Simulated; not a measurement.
BeCo, relaxation

Launch command:

```bash
dft run input.yaml --threads 1 --pin off --max-ram 2560MiB --backend cpu --events-out ev --progress --plain --runs-dir out
```

The input file (plane waves):

```yaml
crystal:
  lattice:
    - [2.627026, 0.0, 0.0]
    - [0.0, 2.627026, 0.0]
    - [0.0, 0.0, 2.627026]
  atoms:
    - { symbol: Be, position: [0.0, 0.0, 0.0] }
    - { symbol: Co, position: [0.5, 0.5, 0.5] }
  symmetry: { tolerance: 0.0003 }
kpoints:
  mp_grid: { grid: [7, 7, 7], shift: [0.5, 0.5, 0.5] }
magnetization:
  spin_polarized: false
scf:
  occupations: { method: fermi_dirac }
hamiltonian:
  pseudopotentials: { kind: paw }
  xc: pbe
basis:
  ecutwfc: 420
output:
  forces: true
  stress: true
  eigenvalues: true
  write_density: true
  write_potential: true
  elf: true
  volumetric_format: npy
relax:
  max_steps: 40
  cell: {}
```

Origin of the cell: a database entry, scaled a little.

The smearing width isn't typed, so it takes its default of 0.1 eV.

Output (shortened):

```
Pseudopotentials: kind: paw
Pseudopotential: Be, paw, valence charge 2, recommended cutoff 420 eV (normal), Be.paw
Pseudopotential: Co, paw, valence charge 17, recommended cutoff 420 eV (normal), Co.paw
Functional definition: PBE
  exchange = pbe_x(kappa = kappa, mu = beta*pi^2/3)
  correlation = pbe_c(beta = beta)
Crystal: 2 atoms, lattice volume = 18.130 Å³
Basis set: ecut = 420 eV, 365 PW (Γ), exchange–correlation on 36×36×36 points (8 copies of the dense FFT grid, shifted against one another)
Bands: 14, of which v1, the nominal top of the filled ones, is band 10 counted from 1 (9 counted from 0)
Symmetry: 48 space group operations
Space group: Pm-3m (ITA 221), of the structure as read, at distance tolerance 7.9e-4 Å
k-points: 20 of 343
[… 4 lines left out …]
Initial density: superposition of atomic densities (neutral atoms: chi_scale 0, normalization atom), corrected by the library's trained network
Functional: x = pbe(κ = 0.804, μ = 0.219515), c = pbe(β = 0.066725)
SCF iter   1: F=—  HF=-5219.508223 eV  Δρ=6.69e-3  dr2=4.38e-3
SCF iter   2: F=—  HF=-5219.507960 eV  Δρ=4.09e-3  dr2=1.80e-3
SCF iter   3: F=—  HF=-5219.507720 eV  Δρ=4.10e-4  dr2=9.81e-6
SCF iter   4: F=—  HF=-5219.507671 eV  Δρ=7.94e-5  dr2=7.75e-7
SCF iter   5: F=-5219.507671 eV  HF=-5219.507671 eV  Δρ=1.01e-5  dr2=1.07e-8
SCF iter   6: F=-5219.507671 eV  HF=-5219.507671 eV  Δρ=3.95e-6  dr2=1.16e-9
relax step   1: F+E_penalty+E_count = -5219.507671 eV  Δ(F+E_penalty+E_count) = +0.000e0 eV  max|allowed force component| = 0.0 eV/Å  Δτ_max = 0.0000 Å  P = -7.004 GPa  Ω = 18.130 Å³  (6 SCF […]
relax step   2: F+E_penalty+E_count = -5219.519740 eV  Δ(F+E_penalty+E_count) = -1.207e-2 eV  max|allowed force component| = 0.0 eV/Å  Δτ_max = 0.0000 Å  P = -3.438 GPa  Ω = 17.769 Å³  energy […]
relax step   3: F+E_penalty+E_count = -5219.523398 eV  Δ(F+E_penalty+E_count) = -3.658e-3 eV  max|allowed force component| = 0.0 eV/Å  Δτ_max = 0.0000 Å  P = +0.214 GPa  Ω = 17.435 Å³  energy […]
relax step   4: F+E_penalty+E_count = -5219.523397 eV  Δ(F+E_penalty+E_count) = +9.437e-7 eV  max|allowed force component| = 0.0 eV/Å  Δτ_max = 0.0000 Å  P = -0.006 GPa  Ω = 17.454 Å³  energy […]
relax step   5: F+E_penalty+E_count = -5219.523001 eV  Δ(F+E_penalty+E_count) = +3.961e-4 eV  max|allowed force component| = 0.0 eV/Å  Δτ_max = 0.0000 Å  P = -0.033 GPa  Ω = 17.454 Å³  stress off target by 3.33e-2 GPa […]
SCF 5 converged in 8 iterations: F = -5219.523001 eV  dr2 = 6.43e-18
basis re-selected at this cell: Δ(F+E_penalty+E_count) = +3.961e-4 eV, ΔP = -0.027 GPa vs the last step (what re-selecting the basis moved, of the pressure what is left beyond the Pulay corre […]
SCF converged after 8 iterations
Free energy (F): -5219.523001 eV
Harris-Foulkes:  -5219.523001 eV  (|F-HF|=0.00e0)
Internal energy: -5219.434765 eV  (E = F + TS)
E sigma→0 (E₀):  -5219.478883 eV
Entropy (-TS):   -0.088237 eV (-44.118 meV/atom)
Fermi energy:    14.576334 eV
--- Per-component energies (eV) ---
  E_band       = -283.367704
  E_kinetic    = 478.081756
  E_local      = -3383.063638  (includes V_loc(G=0)·N_el)
  E_nonlocal   = 458.520308
  E_hartree    = 1440.949706
  E_xc         = -179.921660
  E_vxc        = -227.537321  (∫ρ·V_xc dr)
  E_paw        = -1575.200950  (= ΣΔE_a)
  E_vpaw       = -491.268325  (= ΣTr[D̂ρ^β])
  E_aug_tail   = 0.000105  (compensation charges beyond the density's cutoff)
  E_ewald      = -2458.800391
  E_smearing   = -0.088237  (= −TS)
  Σ components = -5219.523001   (vs F -5219.523001, Δ=0.00e0)
--- Forces (eV/Å), atoms counted from 1 ---
  atom   1  Be     0.000000     0.000000    -0.000000
  atom   2  Co     0.000000    -0.000000     0.000000
  max |Σ_I F_I| component: 0.0 eV/Å
--- Stress (GPa, compression-positive) ---
       -0.033284      -0.000000      -0.000000
       -0.000000      -0.033284      -0.000000
       -0.000000      -0.000000      -0.033284
  P = ⅓ Tr σ = -0.0333 GPa (-0.333 kbar)
--- Relaxed structure (4 steps of the walk, 4 accepted, 1 SCFs on fresh bases) ---
  F+E_penalty+E_count = -5219.523001 eV   max|allowed force component| = 0.0 eV/Å   (the final SCF, on the basis selected at the relaxed cell)
  cell:  # Å, volume = 17.4538 Å³
    - [2.593962, 0.0, 0.0]
    - [0.0, 2.593962, 0.0]
    - [0.0, 0.0, 2.593962]
  atoms:
    - { symbol: Be, position: [0.0, 0.0, 0.0] }
    - { symbol: Co, position: [0.5, 0.5, 0.5] }
```

Caveats: no spin polarisation, so a magnetic state may lie lower; the k mesh is coarse if the cell is a metal; the relaxation held the start's symmetry, so the end may be a saddle point.

Time: 1.7 s on 1 thread of Intel(R) Xeon(R) 6975P-C (Granite Rapids), on a shared host, peak memory 0.32 GiB, from the program's own first density.
